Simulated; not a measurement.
**LaC6N9: do the settings matter for the field gradients?**

This input was run with an electronic-structure code:

```yaml
crystal:
  lattice:
    - [2.79079619, -4.09258562, 0.0]
    - [2.79079619, 4.09258562, 0.0]
    - [0.0, 0.0, 7.24667654]
  atoms:
    - { symbol: La, position: [0.71541268, 0.28458732, 0.25] }
    - { symbol: La, position: [0.28458732, 0.71541268, 0.75] }
    - { symbol: C, position: [0.72553452, 0.55678215, 0.75] }
    - { symbol: C, position: [0.9968536, 0.28701333, 0.94911901] }
    - { symbol: C, position: [0.0031464, 0.71298667, 0.44911901] }
    - { symbol: C, position: [0.27446548, 0.44321785, 0.25] }
    - { symbol: C, position: [0.55678215, 0.72553452, 0.25] }
    - { symbol: C, position: [0.44321785, 0.27446548, 0.75] }
    - { symbol: C, position: [0.28701333, 0.9968536, 0.44911901] }
    - { symbol: C, position: [0.71298667, 0.0031464, 0.94911901] }
    - { symbol: C, position: [0.9968536, 0.28701333, 0.55088099] }
    - { symbol: C, position: [0.0031464, 0.71298667, 0.05088099] }
    - { symbol: C, position: [0.71298667, 0.0031464, 0.55088099] }
    - { symbol: C, position: [0.28701333, 0.9968536, 0.05088099] }
    - { symbol: "N", position: [0.13973432, 0.41169701, 0.90394879] }
    - { symbol: "N", position: [0.86026568, 0.58830299, 0.40394879] }
    - { symbol: "N", position: [0.52907522, 0.47092478, 0.75] }
    - { symbol: "N", position: [0.47092478, 0.52907522, 0.25] }
    - { symbol: "N", position: [0.90118525, 0.64491118, 0.75] }
    - { symbol: "N", position: [0.09881475, 0.35508882, 0.25] }
    - { symbol: "N", position: [0.64491118, 0.90118525, 0.25] }
    - { symbol: "N", position: [0.35508882, 0.09881475, 0.75] }
    - { symbol: "N", position: [0.15913307, 0.84086693, 0.50852966] }
    - { symbol: "N", position: [0.84086693, 0.15913307, 0.00852966] }
    - { symbol: "N", position: [0.84086693, 0.15913307, 0.49147034] }
    - { symbol: "N", position: [0.15913307, 0.84086693, 0.99147034] }
    - { symbol: "N", position: [0.41169701, 0.13973432, 0.40394879] }
    - { symbol: "N", position: [0.58830299, 0.86026568, 0.90394879] }
    - { symbol: "N", position: [0.13973432, 0.41169701, 0.59605121] }
    - { symbol: "N", position: [0.86026568, 0.58830299, 0.09605121] }
    - { symbol: "N", position: [0.58830299, 0.86026568, 0.59605121] }
    - { symbol: "N", position: [0.41169701, 0.13973432, 0.09605121] }
kpoints:
  mp_grid: { grid: [4, 4, 3] }
scf:
  occupations: { method: fermi_dirac, width: 0.02 }
  max_iter: 100
hamiltonian:
  xc: pbe
  pseudopotentials: { kind: paw }
output:
  forces: true
  stress: true
  populations: true
  efg:
    quadrupole_moments_barn: { La: 0.206, "N": 0.02044 }
    contact_densities: true
```

It converged. Of its output the block on the nuclei alone is shown, without the SCF iterations, energies, forces and stress (one atom of each set):

```
--- PAW observables at the nuclei: V_zz in 10²¹ V/m², potentials from the cell's mean, atoms counted from 1 ---
  atom   1  La V_zz =   +82.116222   η = 0.2960   by run symmetry: allowed   C_q = +409.0257 MHz
            electrostatic potential = -9892.757809 V   contact ρ = 2247191.625309 e/Å³
  atom   3  C  V_zz =    -1.327328   η = 0.3325   by run symmetry: allowed
            electrostatic potential = -429.775904 V   contact ρ = 881.183079 e/Å³
  atom   4  C  V_zz =    -1.398866   η = 0.7772   by run symmetry: allowed
            electrostatic potential = -429.604440 V   contact ρ = 880.811578 e/Å³
  atom  15  N  V_zz =    -5.854979   η = 0.2625   by run symmetry: allowed   C_q = -2.8937 MHz
            electrostatic potential = -528.742248 V   contact ρ = 1419.369956 e/Å³
  atom  17  N  V_zz =    +2.950200   η = 0.4165   by run symmetry: allowed   C_q = +1.4581 MHz
            electrostatic potential = -527.853793 V   contact ρ = 1418.932210 e/Å³
  atom  19  N  V_zz =    -5.513223   η = 0.0712   by run symmetry: allowed   C_q = -2.7248 MHz
            electrostatic potential = -528.949030 V   contact ρ = 1419.070864 e/Å³
  atom  23  N  V_zz =    +1.822437   η = 0.7767   by run symmetry: allowed   C_q = +0.9007 MHz
            electrostatic potential = -527.453867 V   contact ρ = 1418.908788 e/Å³
```

**Question.** Can these gradients be trusted, and how do they compare with a run on standard settings?

**Answer.** No. Against the standard input the change is `crystal.lattice`: [[3.9868517, -5.84655089, 0.0], [3.9868517, 5.84655089, 0.0], [0.0, 0.0, 10.35239505]] → [[2.79079619, -4.09258562, 0.0], [2.79079619, 4.09258562, 0.0], [0.0, 0.0, 7.24667654]]; `scf.max_iter`: not typed → 100. A site carries the number of its first atom; V_zz in 10²¹ V/m².

```tsv
site	V_zz standard	η standard	V_zz here	η here
La	-10.76	0.31	82.1	0.30
C3	-2.37	0.24	-1.33	0.33
C4	-2.37	0.15	-1.40	0.78
N15	-3.28	0.81	-5.85	0.26
N17	7.67	0.57	2.95	0.42
N19	-3.02	0.98	-5.51	0.07
N23	7.57	0.52	1.82	0.78
```

The largest change of V_zz along a kept axis is on La, from -10.76 to 82.1. In per cent, |V_zz| changes by -44 on C, +78 to +83 on N (all sites that start above 2, bar those whose gradient vanishes or changes sign or whose main axis turns by over 40°). Where |V_zz| stays above 0.1 and the axes keep their order, η moves most on N19, from 0.98 to 0.07. On La, N15, C3 V_xx and V_yy change places (or their axes turn by over 50°), so the two values of η hide a larger change. V_zz changes sign on La (same axis). On N17, N23, C4 the largest principal value lies along another axis in the second run, so the two V_zz can't be compared directly. At these positions the changed run has forces up to 118.3 eV/Å, so its atoms aren't at their own equilibrium. Its pressure is 945 GPa, against 2 GPa in the reference run. The gap closes in the changed run, so its gradients also hang on the k-mesh and the smearing. SCF iterations: 9 and 8. The changed input holds a lattice far too small, so its numbers aren't properties of the crystal.

On the reference run: The largest force is 0.4 eV/Å, so the atoms aren't at the calculated equilibrium and relaxing them would move these values. Without spin–orbit coupling (the program notes it for La) the gradients can shift by some per cent, and by up to a factor of two, as the program warns.

Run times: of two timed runs behind this (inputs of 32 atoms), the shorter took 56 s of wall time and the longer 1.9 min, on one thread of Arm Neoverse V1. Launch command: `dft run input.yaml --threads 1 --pin off --max-ram 3072MiB --backend cpu --events-out ev --progress --plain --runs-dir out`. The hosts were shared with other jobs. The program was a development build.
